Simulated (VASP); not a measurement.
# H4CN2O (P-42_1m) in VASP: single point with PBE

Aim: the single point of H4CN2O with PBE.

Program: VASP 6.6.1. These are calculated values, not measurements. Logs are shortened: lines on timing, memory, paths and dates and some standing lists are left out, and cuts for length are marked.

### Step 1. The undisturbed crystal

It takes space group P-42_1m (No. 113, tetragonal). Conventional cell: a = 5.578 Å, b = 5.578 Å, c = 4.686 Å, α = 90.00°, β = 90.00°, γ = 90.00°. Around H (site symmetry m) lie 1 N at 1.00 Å. Around H (site symmetry m) lie 1 N at 1.00 Å. C (site symmetry 2mm) has 1 O at 1.26 Å and 2 N at 1.34 Å as nearest neighbours. N (site symmetry m) is surrounded by 2 H at 1.00 Å. Around O (site symmetry 2mm) lie 1 C at 1.26 Å.

### Step 2. Single point, PBE (ions relaxed at fixed cell)

File INCAR:

```
PREC = Accurate
ENCUT = 520
EDIFF = 1E-7
ISMEAR = -1
SIGMA = 0.02
LREAL = Auto
LASPH = T
NELM = 100
ALGO = Normal
ISIF = 2
LWAVE = F
LCHARG = F
GGA = PE
NBANDS = 38
```

File KPOINTS:

```
regular mesh
0
Gamma
  4 4 5
```

File POSCAR:

```
H4CN2O
1.0
    5.5780000000      0.0000000000      0.0000000000
    0.0000000000      5.5780000000      0.0000000000
    0.0000000000      0.0000000000      4.6860000000
H C N O
8 2 4 2
Direct
    0.2597083386      0.7597083386      0.2842262190
    0.7597083386      0.7402916614      0.7157737810
    0.7402916614      0.2402916614      0.2842262190
    0.2402916614      0.2597083386      0.7157737810
    0.1435799587      0.6435799587      0.9629343224
    0.6435799587      0.8564200413      0.0370656776
    0.8564200413      0.3564200413      0.9629343224
    0.3564200413      0.1435799587      0.0370656776
    0.0000000000      0.5000000000      0.3303045031
    0.5000000000      0.0000000000      0.6696954969
    0.1459769361      0.6459769361      0.1804114659
    0.6459769361      0.8540230639      0.8195885341
    0.8540230639      0.3540230639      0.1804114659
    0.3540230639      0.1459769361      0.8195885341
    0.0000000000      0.5000000000      0.6018858451
    0.5000000000      0.0000000000      0.3981141549
```

Potentials or basis: VASP PAW PBE potentials, release 64 (H, C, N, O).

Command:

```sh
$ cat potpaw_PBE.64/H/POTCAR potpaw_PBE.64/C/POTCAR potpaw_PBE.64/N/POTCAR potpaw_PBE.64/O/POTCAR > POTCAR
$ mpirun -np 1 vasp_std > vasp.out
```

OUTCAR:

```text
PREC = Accurate
   ENCUT = 520
   EDIFF = 1E-7
   ISMEAR = -1
   LREAL = Auto
   LASPH = T
   NELM = 100
   ISIF = 2
   GGA = PE

 ion  position               nearest neighbor table
   1  0.260  0.760  0.284-  11 1.02
   2  0.760  0.740  0.716-  12 1.02
   3  0.740  0.240  0.284-  13 1.02
   4  0.240  0.260  0.716-  14 1.02
   5  0.144  0.644  0.963-  11 1.02
   6  0.644  0.856  0.037-  12 1.02
   7  0.856  0.356  0.963-  13 1.02
   8  0.356  0.144  0.037-  14 1.02
   9  0.000  0.500  0.330-  15 1.27  13 1.35  11 1.35
  10  0.500  0.000  0.670-  16 1.27  14 1.35  12 1.35
  11  0.146  0.646  0.180-   5 1.02   1 1.02   9 1.35
  12  0.646  0.854  0.820-   6 1.02   2 1.02  10 1.35
  13  0.854  0.354  0.180-   7 1.02   3 1.02   9 1.35
  14  0.354  0.146  0.820-   8 1.02   4 1.02  10 1.35
  15  0.000  0.500  0.602-   9 1.27
  16  0.500  0.000  0.398-  10 1.27

  LATTYP: Found a simple tetragonal cell.
 ALAT       =     5.5780000000
 C/A-ratio  =     0.8400860523

  Lattice vectors:

 A1 = (   5.5780000000,   0.0000000000,   0.0000000000)
 A2 = (   0.0000000000,   5.5780000000,   0.0000000000)
 A3 = (   0.0000000000,   0.0000000000,   4.6860000000)

Analysis of symmetry for initial positions (statically):
=====================================================================
 Subroutine PRICEL returns:
 Original cell was already a primitive cell.

 Routine SETGRP: Setting up the symmetry group for a
 simple tetragonal supercell.

 Subroutine GETGRP returns: Found  8 space group operations
 (whereof  4 operations were pure point group operations)
 out of a pool of 16 trial point group operations.

The static configuration has the point symmetry S_4 .
 The point group associated with its full space group is D_2d.

Analysis of symmetry for dynamics (positions and initial velocities):
=====================================================================
 Subroutine PRICEL returns:
 Original cell was already a primitive cell.

 Routine SETGRP: Setting up the symmetry group for a
 simple tetragonal supercell.

 Subroutine GETGRP returns: Found  8 space group operations
 (whereof  4 operations were pure point group operations)
 out of a pool of 16 trial point group operations.

The dynamic configuration has the point symmetry S_4 .
 The point group associated with its full space group is D_2d.

[... 122 lines left out ...]
   NSW    =      0    number of steps for IOM
   IBRION =     -1    ionic relax: 0-MD 1-quasi-New 2-CG
   NFREE  =      0    steps in history (QN), initial steepest desc. (CG)
   ISIF   =      2    stress and relaxation
   ISYM   =      2    0-nonsym 1-usesym 2-fastsym
   POTIM  = 0.5000    time-step for ionic-motion
   TEBEG  =    0.0;   TEEND  =   0.0 temperature during run
   PSTRESS=    0.0 pullay stress
   NELECT =      48.0000    total number of electrons
   NUPDOWN=      -1.0000    fix difference up-down
   EMIN   =  10.00;   EMAX   =-10.00  energy-range for DOS
   EFERMI =   0.00;   METHOD = LEGACY
   ISMEAR =    -1;   SIGMA  =   0.02  broadening in eV -4-tet -1-fermi 0-gaus
   EFERMI_NEDOS =   21; number of points for ismear=-14 and -15
   IALGO  =     38    algorithm
   IMIX   =      4    mixing-type and parameters
     AMIX     =   0.40;   BMIX     =  1.00
     AMIX_MAG =   1.60;   BMIX_MAG =  1.00
  volume/ion in A,a.u.               =       9.11        61.49
  Fermi-wavevector in a.u.,A,eV,Ry     =   1.130409  2.136163 17.385847  1.277824
  Thomas-Fermi vector in A             =   2.267105
   LORBIT       =      0    0 simple, 1 ext, 2 COOP (PROOUT), +10 PAW based schemes
   GGA     = PE    functional components
   LHFCALC =     F    Hartree Fock is set to
   AEXX    =    0.0000 exact exchange contribution
   IVDW    =     0    specifies the selected vdW correction
   LEPSILON=     F    determine dielectric tensor
   LRPA    =     F    only Hartree local field effects (RPA)
 non-spin polarized calculation
  energy-cutoff  :      520.00
  volume of cell :      145.80
 maximum number of plane-waves:      3957
 NGX is ok and might be reduce to    42
   NGX = 21   NGY = 21   NGZ = 17

 number of electron      47.9999982 magnetization

 Free energy of the ion-electron system (eV)
  ---------------------------------------------------
  ext. energy  EPLUGINS =         0.00000000
  ---------------------------------------------------
  free energy    TOTEN  =       -97.36772381 eV

  energy without entropy =      -97.36772381  energy(sigma->0) =      -97.36772381

 E-fermi :  -0.6508     XC(G=0):  -7.9383

 val. band max:       -1.1429068031   @ k =   0.0000   0.0000   0.0000
 cond. band min:       3.9827202734   @ k =   0.0000   0.0000   0.0000
 fundamental gap:      5.1256270765
 Fermi energy:        -0.6508341610

 k-point     1 :       0.0000    0.0000    0.0000
  band No.  band energies     occupation
      1     -21.5864      2.00000
      2     -21.3898      2.00000
      3     -18.0740      2.00000
      4     -18.0224      2.00000
      5     -16.9801      2.00000
      6     -16.9801      2.00000
[... 691 lines left out ...]
     35      10.4244      0.00000
     36      10.4244      0.00000
 [bands above 36 left out]

------------------------ aborting loop because EDIFF is reached ----------------------------------------

  FORCE on cell =-STRESS in cart. coord.  units (eV):
  Direction    XX          YY          ZZ          XY          YZ          ZX
  --------------------------------------------------------------------------------------
  -------------------------------------------------------------------------------------
  Total        0.7331709      0.7331709      1.3672002      0.0000000      0.0000000      0.0000000
  in kB        8.0566870      8.0566870     15.0239247      0.0000000      0.0000000      0.0000000
  external PRESSURE =      10.3790996 kB  Pullay stress =       0.0000000 kB

 VOLUME and BASIS-vectors are now :
 -----------------------------------------------------------------------------
  energy-cutoff  :      520.00
  volume of cell :      145.80
      direct lattice vectors                 reciprocal lattice vectors
     5.578000000  0.000000000  0.000000000     0.179275726  0.000000000  0.000000000
     0.000000000  5.578000000  0.000000000     0.000000000  0.179275726  0.000000000
     0.000000000  0.000000000  4.686000000     0.000000000  0.000000000  0.213401622

 POSITION                                       TOTAL-FORCE (eV/Angst)
 -----------------------------------------------------------------------------------
      1.44865      4.23765      1.33188        -0.011440     -0.011440     -0.012509
      4.23765      4.12935      3.35412        -0.011440      0.011440      0.012509
      4.12935      1.34035      1.33188         0.011440      0.011440     -0.012509
      1.34035      1.44865      3.35412         0.011440     -0.011440      0.012509
      0.80089      3.58989      4.51231         0.001986      0.001986      0.013508
      3.58989      4.77711      0.17369         0.001986     -0.001986     -0.013508
[... 8 lines left out ...]
      0.00000      2.78900      2.82044        -0.000000      0.000000      0.312021
      2.78900      0.00000      1.86556        -0.000000      0.000000     -0.312021
 -----------------------------------------------------------------------------------
    total drift:                                0.000000      0.000000     -0.000000

  FREE ENERGIE OF THE ION-ELECTRON SYSTEM (eV)
  ---------------------------------------------------
  free  energy   TOTEN  =       -97.3677238137 eV

  energy  without entropy=      -97.3677238137  energy(sigma->0) =      -97.36772381
```

OSZICAR:

```text
N       E                     dE             d eps       ncg     rms          rms(c)
DAV:   1     0.252968106340E+03    0.25297E+03   -0.23659E+04  1368   0.114E+03
DAV:   2    -0.835251107504E+02   -0.33649E+03   -0.32268E+03  1860   0.272E+02
DAV:   3    -0.105648043852E+03   -0.22123E+02   -0.21999E+02  1696   0.734E+01
DAV:   4    -0.105927819750E+03   -0.27978E+00   -0.27943E+00  1746   0.937E+00
DAV:   5    -0.105933240267E+03   -0.54205E-02   -0.54195E-02  1714   0.120E+00    0.186E+01
DAV:   6    -0.978652515173E+02    0.80680E+01   -0.19756E+01  1636   0.219E+01    0.819E+00
DAV:   7    -0.974558677911E+02    0.40938E+00   -0.15084E+00  1666   0.617E+00    0.507E+00
DAV:   8    -0.973666179559E+02    0.89250E-01   -0.33503E-01  1702   0.280E+00    0.103E+00
DAV:   9    -0.973646239514E+02    0.19940E-02   -0.25830E-02  1684   0.962E-01    0.325E-01
DAV:  10    -0.973670026859E+02   -0.23787E-02   -0.56034E-03  1538   0.420E-01    0.109E-01
DAV:  11    -0.973675425965E+02   -0.53991E-03   -0.42831E-04  1524   0.131E-01    0.431E-02
DAV:  12    -0.973677088728E+02   -0.16628E-03   -0.18069E-04  1532   0.820E-02    0.156E-02
DAV:  13    -0.973677237531E+02   -0.14880E-04   -0.16994E-05  1636   0.254E-02    0.766E-03
DAV:  14    -0.973677235849E+02    0.16820E-06   -0.21488E-06  1610   0.803E-03    0.138E-03
DAV:  15    -0.973677238064E+02   -0.22144E-06   -0.33736E-07  1572   0.375E-03    0.829E-04
DAV:  16    -0.973677238137E+02   -0.73110E-08   -0.42346E-08  1248   0.130E-03
   1 F= -.97367724E+02 E0= -.97367724E+02  d E =-.381280E-12
```

It took 2.6 min on 1 thread of Intel Xeon Platinum 8259CL at 2.50GHz (Skylake/Cascade Lake), shared host; peak memory 0.27 GiB.

Results:

```yaml
Free_energy: -97.3677 eV
Pressure: 1.0 GPa
Largest_force: 0.312 eV/Å
Band_gap_on_the_k_mesh: 5.13 eV, direct
```

Forces in eV/Å, atoms in the order of the input:
```
H   -0.011 -0.011 -0.013
H   -0.011  0.011  0.013
H    0.011  0.011 -0.013
H    0.011 -0.011  0.013
H    0.002  0.002  0.014
H    0.002 -0.002 -0.014
H   -0.002 -0.002  0.014
H   -0.002  0.002 -0.014
C    0.000  0.000 -0.256
C    0.000  0.000  0.256
N    0.035  0.035 -0.024
N    0.035 -0.035  0.024
N   -0.035 -0.035 -0.024
N   -0.035  0.035  0.024
O    0.000  0.000  0.312
O    0.000  0.000 -0.312
```

Stress tensor (GPa, compression positive):
```
0.81 0.00 0.00
0.00 0.81 0.00
0.00 0.00 1.50
```

Levels at points of the mesh, in eV from the valence-band top:
| k point | band 20 | band 21 | band 22 | band 23 | band 24 | band 25 | band 26 | band 27 | band 28 | band 29 |
| --- | --- | --- | --- | --- | --- | --- | --- | --- | --- | --- |
| (0.00, 0.00, 0.00) | -1.12 | -1.06 | -0.63 | -0.63 | 0.00 | 5.13 | 5.84 | 5.84 | 7.87 | 9.13 |
| (0.50, 0.00, 0.00) | -1.20 | -0.76 | -0.76 | -0.31 | -0.31 | 5.59 | 5.59 | 6.73 | 6.73 | 8.87 |
| (0.50, 0.50, 0.00) | -1.13 | -0.67 | -0.67 | -0.24 | -0.24 | 5.48 | 5.48 | 7.07 | 7.07 | 8.13 |

Caveat: an odd mesh through Γ misses points on the zone boundary, where band edges often lie.
